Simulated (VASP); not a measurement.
## CaP2Ru2 under changes of volume

One of the cells (16.581 Å³/atom); the others are scaled copies at fixed shape and fractional positions:

```
Ru Ca P
1.0
    -2.03670    2.03670    4.99654
     2.03670   -2.03670    4.99654
     2.03670    2.03670   -4.99654
Ru Ca P
2 1 2
Cartesian
  2.0367 0.0000 2.4983
  0.0000 2.0367 2.4983
  0.0000 0.0000 0.0000
  0.0000 0.0000 3.6404
  0.0000 0.0000 6.3527
```

The cell is a database's computed one.

```yaml
Program: VASP 6.6.1
Functional: PBE
Potentials_or_basis: VASP PAW PBE potentials, release 64 (Ru_pv, Ca_sv, P)
Cutoff: 520 eV
k_mesh: 9 × 9 × 9
Occupations: fermi-dirac, width 0.05 eV
Spin: no spin polarisation
```

```csv
volume (Å³/atom),energy over the lowest point (meV/atom),pressure (GPa),largest force (eV/Å)
15.281,?,?,?
15.606,27.17,10.0,0.976
15.931,10.80,6.1,0.666
16.581,0.00,-0.6,0.113
16.906,4.06,-3.4,0.131
17.231,13.54,-6.0,0.358
```

Q: What does the run at 15.281 Å³/atom give?

A: Energy over the lowest point 52.03 meV/atom; pressure 14.4 GPa; largest force 1.313 eV/Å.

Worked out: A Birch-Murnaghan fit of order 3 (a polynomial in V^(-2/3)) to the other rows has its minimum at 16.52 Å³/atom with B0 = V·E''(V) = 155 GPa and B' = 4.7 at fixed shape and positions, which overstates the stiffness. It gives 52.03 meV/atom at 15.281 Å³/atom, against the run's 52.03, and -dE/dV = 14.5 GPa, against 14.4.

Energies are extrapolated to zero smearing.

Caveats: forces of over 1 eV/Å show positions far from the minimum, so gaps and moduli don't describe the material at rest (some runs).

Run times: 6 timed runs behind this (PBE equation of state; inputs of 5 atoms) took 4.1 to 7.3 min of wall time each (median 5.3 min), on one MPI rank of Intel Xeon Platinum 8488C (Sapphire Rapids). Launch command: `mpirun -np 1 vasp_std > vasp.out`. The hosts were shared with other jobs, which can slow a run.
